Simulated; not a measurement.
Which YAML input does this script hand to the engine? (the Python package of the program (0.2.0))

`tatl3s4.py`
```python
"""Band structure of TaTl3S4."""

import sys
import warnings

import dft as az
from ase.data import atomic_numbers
import numpy as np
from pymatgen.core import Lattice, Structure
from pymatgen.core import Structure
from pymatgen.io.ase import AseAtomsAdaptor
from scipy.ndimage import map_coordinates
import spglib

warnings.simplefilter("ignore", az.DeckWarning)

pmg_structure = Structure(
    Lattice([(-3.835, 3.835, 3.835), (3.835, -3.835, 3.835), (3.835, 3.835, -3.835)]),
    ["Ta", "Tl", "Tl", "Tl", "S", "S", "S", "S"],
    [
        (0.0, 0.0, 0.0),
        (0.0, 0.5, 0.5),
        (0.5, 0.0, 0.5),
        (0.5, 0.5, 0.0),
        (0.36, 0.36, 0.36),
        (0.64, 0.0, 0.0),
        (0.0, 0.0, 0.64),
        (0.0, 0.64, 0.0),
    ],
)
cell = az.Crystal.from_ase(AseAtomsAdaptor.get_atoms(pmg_structure))

# high-symmetry points in fractions of the reciprocal vectors
path = [
    ("G", (0.0, 0.0, 0.0)),
    ("H", (0.5, -0.5, 0.5)),
    ("N", (0.0, 0.0, 0.5)),
    ("G", (0.0, 0.0, 0.0)),
    ("P", (0.25, 0.25, 0.25)),
    ("H", (0.5, -0.5, 0.5)),
]
base = (
    cell.calculation()
    .basis(510)
    .functional("pbesol")
    .kpoints(3)
    .occupations("fixed")
    .band_structure([point for _, point in path], intervals=6)
    .scf(extra_bands=10)
    .density()
)
try:
    out = base.run(threads=1, pin="off")
except az.NonConvergedError as error:
    sys.exit(f"no convergence: {error}")
except az.RefusalError as error:
    sys.exit(f"input refused: {error}")
data = out.report

energy = data["free_energy_ev"]
print("TaTl3S4: {:.6f} eV = {:.6f} Ry = {:.6f} Ha".format(energy, energy / 13.605693, energy / 27.211386))
print("Fermi level {:.4f} eV, {} k-points, {} symmetry operations".format(data["fermi_energy_ev"], data["n_kpoints"], data["n_symmetry_ops"]))

spg_cell = (out.lattice.cell_ang, [s.position_frac for s in out.lattice.sites], [atomic_numbers[s.symbol] for s in out.lattice.sites])
# the group found depends on the tolerance
found = spglib.get_symmetry_dataset(spg_cell, symprec=1e-3)
print(found.international, found.number, "point group", found.pointgroup)
for site, letter, group in zip(out.lattice.sites, found.wyckoffs, found.site_symmetry_symbols):
    print(f"  {site.symbol:2s} Wyckoff {letter}  site symmetry {group}")

final = Structure(out.lattice.cell_ang, [s.symbol for s in out.lattice.sites], [s.position_frac for s in out.lattice.sites])
# the grid holds the pseudo-density, which differs from the true one inside the cores
rho = out.density()
total = sum(channel.density_e_per_ang3 for channel in rho.channels[:2])
grid_cell = np.asarray(rho.fft_grid_basis) @ out.lattice.cell_ang
partner = min(final.get_neighbors(final[0], 5.0), key=lambda n: n.nn_distance)
line = np.linspace(final[0].coords, partner.coords, 13)
points = (line @ np.linalg.inv(grid_cell)) * rho.dims
values = map_coordinates(total, points.T, order=3, mode="grid-wrap")
print(f"from {final[0].specie} to {partner.specie}, {partner.nn_distance:.3f} A")
for t, value in zip(np.linspace(0, partner.nn_distance, 13), values):
    print(f"{t:7.3f} A  {value:9.4f} e/A^3")

bands = out.band_structure()
fermi = bands.fermi_energy_ev
levels = bands.channels[0].eigenvalues_ev - fermi
filled = round(data["n_electrons"]) // 2
valence, conduction = levels[:, filled - 1], levels[:, filled]
print("k (fractions)              top valence  bottom conduction (eV)")
for k, lo, hi in zip(bands.kpoints_frac, valence, conduction):
    print(f"{k[0]:7.3f} {k[1]:7.3f} {k[2]:7.3f} {lo:12.3f} {hi:13.3f}")
print(f"on this path: least direct gap {np.min(conduction - valence):.3f} eV, least gap {conduction.min() - valence.max():.3f} eV")
```

`python tatl3s4.py` gives:
```text
TaTl3S4: -47237.688455 eV = -3471.906095 Ry = -1735.953048 Ha
Fermi level 5.3569 eV, 4 k-points, 24 symmetry operations
I-43m 217 point group -43m
  Ta Wyckoff a  site symmetry -43m
  Tl Wyckoff b  site symmetry -42.m
  Tl Wyckoff b  site symmetry -42.m
  Tl Wyckoff b  site symmetry -42.m
  S  Wyckoff c  site symmetry .3m
  S  Wyckoff c  site symmetry .3m
  S  Wyckoff c  site symmetry .3m
  S  Wyckoff c  site symmetry .3m
from Ta to S, 2.391 A
  0.000 A     3.0726 e/A^3
  0.199 A     3.8296 e/A^3
  0.399 A     4.4165 e/A^3
  0.598 A     3.3448 e/A^3
  0.797 A     1.7043 e/A^3
  0.996 A     0.7862 e/A^3
  1.196 A     0.6486 e/A^3
  1.395 A     0.7881 e/A^3
  1.594 A     1.0614 e/A^3
  1.793 A     1.2352 e/A^3
  1.993 A     0.9552 e/A^3
  2.192 A     0.3036 e/A^3
  2.391 A    -0.0244 e/A^3
k (fractions)              top valence  bottom conduction (eV)
  0.000   0.000   0.000       -0.421         3.020
  0.083  -0.083   0.083       -0.391         2.906
  0.167  -0.167   0.167       -0.282         2.804
  0.250  -0.250   0.250       -0.132         2.749
  0.333  -0.333   0.333       -0.002         2.720
  0.417  -0.417   0.417        0.034         2.558
  0.500  -0.500   0.500       -0.003         2.523
  0.417  -0.417   0.500        0.011         2.530
  0.333  -0.333   0.500        0.044         2.525
  0.250  -0.250   0.500        0.103         2.506
  0.167  -0.167   0.500        0.161         2.472
  0.083  -0.083   0.500        0.203         2.428
  0.000   0.000   0.500        0.219         2.406
  0.000   0.000   0.417        0.147         2.441
  0.000   0.000   0.333       -0.033         2.560
  0.000   0.000   0.250       -0.226         2.697
  0.000   0.000   0.167       -0.351         2.822
  0.000   0.000   0.083       -0.407         2.933
  0.000   0.000   0.000       -0.421         3.020
  0.042   0.042   0.042       -0.400         2.923
  0.083   0.083   0.083       -0.325         2.755
  0.125   0.125   0.125       -0.215         2.583
  0.167   0.167   0.167       -0.181         2.572
  0.208   0.208   0.208       -0.108         2.697
  0.250   0.250   0.250       -0.180         2.745
  0.292   0.125   0.292       -0.078         2.724
  0.333   0.000   0.333        0.000         2.697
  0.375  -0.125   0.375        0.035         2.677
  0.417  -0.250   0.417        0.033         2.624
  0.458  -0.375   0.458        0.012         2.551
  0.500  -0.500   0.500       -0.003         2.523
on this path: least direct gap 2.187 eV, least gap 2.187 eV
```

`input.yaml`:
```yaml
crystal:
  lattice:
    - [-3.835, 3.835, 3.835]
    - [3.835, -3.835, 3.835]
    - [3.835, 3.835, -3.835]
  atoms:
    - { symbol: Ta, position: [0.0, 0.0, 0.0] }
    - { symbol: Tl, position: [0.0, 0.5, 0.5] }
    - { symbol: Tl, position: [0.5, 0.0, 0.5] }
    - { symbol: Tl, position: [0.5, 0.5, 0.0] }
    - { symbol: S, position: [0.36, 0.36, 0.36] }
    - { symbol: S, position: [0.64, 0.0, 0.0] }
    - { symbol: S, position: [0.0, 0.0, 0.64] }
    - { symbol: S, position: [0.0, 0.64, 0.0] }
basis:
  ecutwfc: 510.0
kpoints:
  mp_grid: { grid: [3, 3, 3] }
  band_path:
    path:
      - [0.0, 0.0, 0.0]
      - [0.5, -0.5, 0.5]
      - [0.0, 0.0, 0.5]
      - [0.0, 0.0, 0.0]
      - [0.25, 0.25, 0.25]
      - [0.5, -0.5, 0.5]
    npoints: 6
hamiltonian:
  xc: pbesol
scf:
  n_extra_bands: 10
  occupations: { method: fixed }
output:
  write_density: true
```

Launched from the shell:
```console
$ dft run input.yaml --threads 1 --pin off --max-ram 3072MiB --backend cpu --events-out ev --progress --plain --runs-dir out
scf.n_extra_bands = 10 over 38 filled bands (N_el = 76.0): the run solves 48 bands
Engine: dft, aarch64-unknown-linux-gnu
Pseudopotentials: kind: paw
Pseudopotential: Ta, paw, valence charge 13, recommended cutoff 420 eV (normal), Ta.paw
Pseudopotential: Tl, paw, valence charge 13, recommended cutoff 420 eV (normal), Tl.paw
Pseudopotential: S, paw, valence charge 6, recommended cutoff 420 eV (normal), S.paw
Functional definition: PBEsol
  exchange = pbesol_x
  correlation = pbesol_c
Crystal: 8 atoms, lattice volume = 225.609 Å³
Basis set: ecut = 510 eV, 5895 PW (Γ)
Bands: 48, of which v1, the nominal top of the filled ones, is band 38 counted from 1 (37 counted from 0)
Symmetry: 24 space group operations
Space group: I-43m (ITA 217), of the structure as read, at distance tolerance 6.1e-5 Å
k-points: 4 of 27 (time reversal used)
Non-local potential: Ta, projectors of the file, l = 0: 3, l = 1: 2, l = 2: 2, l = 3: 1
Non-local potential: Tl, projectors of the file, l = 0: 2, l = 1: 2, l = 2: 2, l = 3: 1
Non-local potential: S, projectors of the file, l = 0: 2, l = 1: 2, l = 2: 2
PAW form: soft (Blöchl's): semilocal exchange-correlation on the pseudo side does not see the compensation charge
PAW frozen core: Ta, regenerated for the run's functional, and the local potential with it (the file was generated under x = pbe(κ = 0.804, μ = 0.2195149727645171), c = pbe(β = 0.06672455060314922))
PAW frozen core: Tl, regenerated for the run's functional, and the local potential with it (the file was generated under x = pbe(κ = 0.804, μ = 0.2195149727645171), c = pbe(β = 0.06672455060314922))
PAW frozen core: S, regenerated for the run's functional, and the local potential with it (the file was generated under x = pbe(κ = 0.804, μ = 0.2195149727645171), c = pbe(β = 0.06672455060314922))
PAW one-centre angular grid: Ta, 590 points (default); XC on 64 Gauss nodes
PAW one-centre angular grid: Tl, 590 points (default); XC on 64 Gauss nodes
PAW one-centre angular grid: S, 110 points (default); XC on 64 Gauss nodes
Initial density: superposition of atomic densities (neutral atoms: chi_scale 0, normalization atom), corrected by the library's trained network
Initial wavefunctions: pseudopotential atomic-orbital guess
Functional: x = pbesol(κ = 0.804, μ = 0.12345679012345678), c = pbesol(β = 0.046)
SCF iter   1: F=—  HF=-47237.726473 eV  |F-HF|=—  |Δ(HF+E_count)|=         —  Δρ=6.31e-3  dr2=1.94e-1  ethr=1.77e-3  ⟨swp⟩=5.0  Hψ=661  notcnv=0  defer=25
preconditioner: auto → Resta (q_TF=auto, 2.276 Å⁻¹)  ε∞=5.1  [insulator: Δε(μ)=2.481 eV  Ē_g=10.124 eV  n_scr=42 (ndim 8)  ℏωp=20.4 eV  f_vac=0.000  ε∞_Penn≈5.1]
SCF iter   2: F=—  HF=-47237.694743 eV  |F-HF|=—  |Δ(HF+E_count)|=   3.17e-2  Δρ=2.35e-3  dr2=3.82e-2  ethr=2.55e-4  ⟨swp⟩=2.5  Hψ=282  notcnv=0  defer=31
SCF iter   3: F=—  HF=-47237.689339 eV  |F-HF|=—  |Δ(HF+E_count)|=   5.40e-3  Δρ=1.16e-3  dr2=5.47e-3  ethr=5.03e-5  ⟨swp⟩=2.5  Hψ=235  notcnv=0  defer=31
SCF iter   4: F=—  HF=-47237.688548 eV  |F-HF|=—  |Δ(HF+E_count)|=   7.91e-4  Δρ=4.08e-4  dr2=6.46e-4  ethr=7.20e-6  ⟨swp⟩=2.0  Hψ=242  notcnv=0  defer=30
SCF iter   5: F=—  HF=-47237.688578 eV  |F-HF|=—  |Δ(HF+E_count)|=   3.03e-5  Δρ=5.98e-5  dr2=1.30e-5  ethr=8.50e-7  ⟨swp⟩=2.0  Hψ=242  notcnv=0  defer=18
SCF iter   6: F=—  HF=-47237.688454 eV  |F-HF|=—  |Δ(HF+E_count)|=   1.24e-4  Δρ=1.16e-5  dr2=3.00e-7  ethr=1.71e-8  ⟨swp⟩=2.0  Hψ=325  notcnv=0  defer=7
SCF iter   7: F=-47237.688455 eV  HF=-47237.688455 eV  |F-HF|=5.41e-9  |Δ(HF+E_count)|=   2.04e-7  Δρ=2.59e-6  dr2=2.00e-8  ethr=1.32e-10  ⟨swp⟩=9.5  Hψ=718  notcnv=0
SCF 1 converged in 7 iterations: F = -47237.688455 eV  dr2 = 2.00e-8
  greatest PAW one-centre occupation: 1.000 electrons in one spin orbital (limit 2), on the Ta atom at site 0 (counted from 0), in its partial waves of l = 0
NSCF: frozen V_eff on 31 k-points
SCF converged after 7 iterations
Free energy (F): -47237.688455 eV
Harris-Foulkes:  -47237.688455 eV  (|F-HF|=5.41e-9)
Internal energy: -47237.688455 eV  (E = F + TS)
E sigma→0 (E₀):  -47237.688455 eV
Fermi energy:    5.356901 eV
--- Per-component energies (eV) ---
  E_band       = -366.954546
  E_kinetic    = 1773.777447
  E_local      = -4736.293502  (includes V_loc(G=0)·N_el)
  E_nonlocal   = 1090.960057
  E_hartree    = 1711.058064
  E_xc         = -1282.303603
  E_vxc        = -971.593777  (∫ρ·V_xc dr)
  E_paw        = -40655.103274  (= ΣΔE_a)
  E_vpaw       = -945.927737  (= ΣTr[D̂ρ^β])
  E_aug_tail   = 0.000114  (compensation charges beyond the density's cutoff)
  E_ewald      = -5140.359995
  E_core_change = 0.576239  (= ΣΔE_core)
  E_smearing   = -0.000000  (= −TS)
  E_closure    = 0.000000  (closes the sum)
  Σ components = -47237.688455   (vs F -47237.688455, Δ=0.00e0)
--- Band table (eV) ---
  k-point 0: bands = ["-62.2650", "-28.7281", "-28.7281", "-28.7281", "-6.2356", "-5.5352", "-5.5352", "-5.5352", "-4.3972", "-4.3972", "-4.2429", "-4.2235", "-4.2235", "-4.2235", "-4.2154", "-4.2154", "-4.2154", "-4.1709", "-4.1709", "-4.1182", "-4.0574", "-4.0574", "-4.0574", "1.1036", "1.3806", "1.3806", "3.1897", "3.1897", "3.1897", "3.2163", "3.4909", "3.4909", "3.4909", "3.7974", "3.7974", "3.7974", "4.9357", "4.9357", "8.3767", "8.3767", "8.3767", "8.3861", "8.3861", "9.7760", "9.7760", "9.7760", "11.3253", "11.4097"]
  k-point 1: bands = ["-62.2650", "-28.7281", "-28.7281", "-28.7281", "-6.0425", "-5.6045", "-5.5414", "-5.5226", "-4.3812", "-4.3336", "-4.2854", "-4.2601", "-4.2457", "-4.2276", "-4.2263", "-4.2206", "-4.2082", "-4.2038", "-4.1852", "-4.1633", "-4.0919", "-4.0778", "-4.0372", "0.6172", "0.8280", "1.2646", "2.5260", "2.9473", "3.3262", "3.4873", "3.5798", "3.8349", "3.9938", "4.2525", "4.4982", "4.7212", "5.0926", "5.3237", "7.9173", "7.9744", "8.0291", "8.7218", "9.1904", "9.2861", "9.4804", "9.8237", "10.3007", "11.0175"]
  k-point 2: bands = ["-62.2650", "-28.7281", "-28.7281", "-28.7281", "-5.8985", "-5.6098", "-5.6098", "-5.5263", "-4.3568", "-4.2898", "-4.2898", "-4.2761", "-4.2761", "-4.2511", "-4.2359", "-4.2228", "-4.2228", "-4.2002", "-4.2002", "-4.1712", "-4.0968", "-4.0968", "-4.0452", "0.4858", "0.4858", "1.3467", "2.4883", "2.9734", "2.9734", "3.6188", "3.7159", "3.7159", "4.5361", "4.5361", "4.6481", "4.9823", "5.3569", "5.3569", "8.0536", "8.0536", "8.1252", "8.8093", "8.8093", "9.3216", "9.3216", "9.6334", "10.3630", "10.5036"]
  k-point 3: bands = ["-62.2650", "-28.7281", "-28.7281", "-28.7281", "-5.9039", "-5.5666", "-5.5555", "-5.5555", "-4.4088", "-4.3188", "-4.2965", "-4.2965", "-4.2944", "-4.2784", "-4.2258", "-4.2191", "-4.2191", "-4.1839", "-4.1474", "-4.1438", "-4.1087", "-4.1087", "-4.0283", "0.1460", "0.1611", "1.9260", "2.7893", "2.8789", "2.8789", "3.1404", "4.0889", "4.0889", "4.3292", "4.8934", "4.8934", "4.9371", "5.3066", "5.3549", "8.0773", "8.0849", "8.0849", "8.2319", "8.7466", "9.1177", "9.1177", "9.3693", "10.5953", "10.8266"]
```

Notes:
- Absolute energies stand on the zero of these potentials, so only differences at equal settings mean something. A total without «per atom» is that of the cell as typed.
- No spin polarisation was allowed.
- Along an axis with an odd division the mesh misses the point at one half; a gap read on a finite mesh is an upper bound on this functional's gap.
- Spin-orbit coupling, left out here, can change this gap by several tenths of an eV, and inverted bands can meet off the mesh.
- The computed bands are complete only to about 5.1 eV above the Fermi level.
- Under fixed occupations the level called the Fermi level is the highest filled one on the SCF mesh; off the mesh a filled band can lie a little above it.
- The zero of the levels is a convention of the potentials, so an absolute Fermi energy is no work function.
- Grid values close to the nuclei reflect the PAW or pseudopotential construction, not the all-electron fields.
- The structure is a deposited one; some such entries were measured under pressure or heat, so a shift against it needn't be the functional's error alone.
- Levels are Kohn-Sham eigenvalues on this mesh, without spin-orbit coupling.
- Run time: 22 s on 1 thread of Arm Neoverse V2, with other jobs on the host, peak memory 0.66 GiB.

(Lines on the test bed's own set-up are left out of the output.)
